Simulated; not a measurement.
**Al2Cu: competing structures**

Theory: DFT PBE, scalar-relativistic, plane waves, PAW. Settings: cutoff 420 eV, Γ-centred meshes spaced at most about 0.3 Å⁻¹, and about 0.25 Å⁻¹ or finer for metals (2π included), Gaussian smearing. No spin polarisation.

Energies over the elements count from the elements' standard structures at the same level, with no fitted energy shifts.

These are static total energies at zero pressure. Only the structures computed here compete, so a lower one can exist. The k mesh leaves some 4 meV/atom of noise in the energy of each metallic cell.

Invented guesses and database cells were relaxed alike, and ends that match in structure were merged. ΔE counts from the first row. Coordination counts all near atoms (those within 1.25 times the shortest distance at each site; a plus sign parts nearer from farther groups; a slash parts the counts of unlike sites). The ends were matched against large subsets of the Crystallography Open Database and the Materials Project, so a missing match doesn't prove that a structure is unreported.

```tsv
#	reached from	type and space group	atoms	Å³/atom	coordination	ΔE (meV/atom)	gap on mesh (eV)	in databases	checks
1	a Materials Project cell (its symmetry changed)	fluorite, Fm-3m (No. 225)	3	16.1	Al 4+6, Cu 8	0	0.00	Materials Project, symmetry changed	no imaginary mode at Γ (other wave vectors untested)
2	a cell as deposited in COD	I4/mcm (No. 140)	6	14.9	Al 15, Cu 10	23	0.00	COD	-
3	a relaxed cell, shaken at random and relaxed again	P2/m (No. 10)	3	15.2	Al 10, Cu 12	78	0.00	no match	no imaginary mode at Γ (other wave vectors untested)
4	MgGa2 type (P6_3/mmc)	P6_3/mmc (No. 194)	6	14.8	Al 12, Cu 6+6	82	0.00	no match	-
5	Al and Cu ordered on fcc sites	P-3m1 (No. 164)	3	14.8	Al 12, Cu 6+6	85	0.00	no match	no imaginary mode on a 3×3×1 q mesh
6	Al and Cu ordered on fcc sites, changed on relaxing	I4/mmm (No. 139)	3	14.7	Al 12, Cu 12	93	0.00	no match	-
7	Al and Cu ordered on hcp sites	P-6m2 (No. 187)	6	14.7	Al 12, Cu 12	131	0.00	no match	-
8	Al and Cu ordered on hcp sites	Cmcm (No. 63)	6	14.8	Al 12, Cu 12	152	0.00	no match	-
9	Al and Cu ordered on hcp sites	Cmcm (No. 63)	6	14.8	Al 12, Cu 12	155	0.00	no match	-
10	a Materials Project cell	P4/mmm (No. 123)	3	16.3	Al 4+6, Cu 8+2	156	0.00	Materials Project	-
11	Al and Cu ordered on hcp sites	P-62m (No. 189)	6	14.8	Al 12, Cu 12	169	0.00	no match	-
12	Al and Cu ordered on hcp sites	P-3m1 (No. 164)	6	14.8	Al 12, Cu 12	179	0.00	no match	-
13	Al and Cu ordered on bcc sites	P-3m1 (No. 164)	3	15.3	Al 3+8, Cu 6+2	219	0.00	no match	-
14	random cell	P6/mmm (No. 191)	6	17.4	Al 6/10, Cu 6+3	330	0.00	no match	-
15	random cell	F-43m (No. 216)	3	17.5	Al 8/4+6, Cu 4+6	341	0.00	no match	-
16	Li2Pt type (P6/mmm)	P6/mmm (No. 191)	3	15.7	Al 11, Cu 14	378	0.00	no match	-
17	anatase type (I4_1/amd)	anatase, I4_1/amd (No. 141)	6	21.2	Al 3+2, Cu 6	456	0.00	no match	-
18	random cell	P4/m (No. 83)	6	24.0	Al 7, Cu 6	737	0.00	no match	-
19	random cell	beta-cristobalite, Fd-3m (No. 227)	6	48.5	Al 2, Cu 4	1123	0.00	no match	-
```

The lowest: Space group Fm-3m (No. 225), cubic, a = 5.783 Å. Around Al lie 4 Cu at 2.50 Å and 6 Al at 2.89 Å; Cu has 8 Al at 2.50 Å. Its energy over the elements is −0.18 eV/atom. It lies below the elements, which doesn't yet make it stable against other compounds or structures. The Crystallography Open Database (COD) lists a cell that the form in I4/mcm (No. 140) matches; that form lies 23 meV/atom higher at this level, which the functional's error, temperature or pressure may reverse in nature.

```
CELL_PARAMETERS angstrom
0.00000 2.89170 2.89170
2.89170 0.00000 2.89170
2.89170 2.89170 0.00000
ATOMIC_POSITIONS crystal
Al 0.25000 0.25000 0.25000
Al 0.75000 0.75000 0.75000
Cu 0.50000 0.50000 0.50000
```

The second: Space group I4/mcm (No. 140), tetragonal, a = 6.052 Å, c = 4.884 Å. Al is surrounded by 4 Cu at 2.58 Å, 1 Al at 2.72 Å, 2 Al at 2.90 Å and 8 Al at 3.11–3.22 Å; Cu has 2 Cu at 2.44 Å and 8 Al at 2.58 Å. Counting all near atoms, the first has Al 4+6, Cu 8 and the second has Al 15, Cu 10. Shaken at random and relaxed again, row 2 came back. Shaken at random and relaxed again, row 6 falls into row 3, 15 meV/atom lower, so it is a saddle point or a shallow minimum. Cells without such a test can be saddle points. Some candidate types were left out of the draw beforehand, so a known form may be missing.
